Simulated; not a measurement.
# What Ta3Br7 must beat in the Ta–Br system

Level of theory: DFT PBE, scalar-relativistic, plane waves, PAW. Settings: cutoff 420 eV, Γ-centred meshes spaced at most about 0.3 Å⁻¹ (2π included), Gaussian smearing. No spin polarisation.

Formation energies are uncorrected and refer to the elements' standard structures at the same level. The references include crystalline Br.

These are static total energies at zero pressure. No dispersion correction is applied, so the spacing and binding between layers, chains or molecules are poorly described (Ta3Br7 Cmce, TaBr4 P-1, TaBr5 C2/m). These runs have no spin–orbit coupling, which can matter for Ta. The reference form of Br is held partly by dispersion forces, which this level lacks.

The table holds the lowest structure computed at each composition within 0.1 eV/atom of the hull, and the phase in question; other known phases may be missing.

```tsv
phase	form	source	x(Br)	ΔE_f (eV/atom)
Ta	element	-	0.0000	-0.001
Ta3Br7	Cmce	COD	0.7000	?
TaBr4	P-1	invented	0.8000	-0.916
TaBr5	C2/m	Materials Project, matches COD	0.8333	-0.949
Br	element	-	1.0000	0.000
```

The lowest database cell of Ta (-0.001) lies slightly below the reference, hence the non-zero entry.

Problem. Below what formation energy would Ta3Br7 be stable against the other rows?

Solution. The lowest mixture at x = 0.7000 joins Ta (x = 0.0000) and TaBr4 (x = 0.8000). The lever rule gives a share t = (0.7000 − 0.0000)/(0.8000 − 0.0000) = 0.875 of the atoms in TaBr4, so the tie line stands at -0.001 + 0.875 × (-0.916 − (-0.001)) = -0.802 eV/atom.

Problem. Does it get there?

Solution. The cell (Cmce; a = 14.101 Å, b = 16.008 Å, c = 12.246 Å) has -0.897 eV/atom, 95 meV/atom below the line. So it is stable against the phases computed.
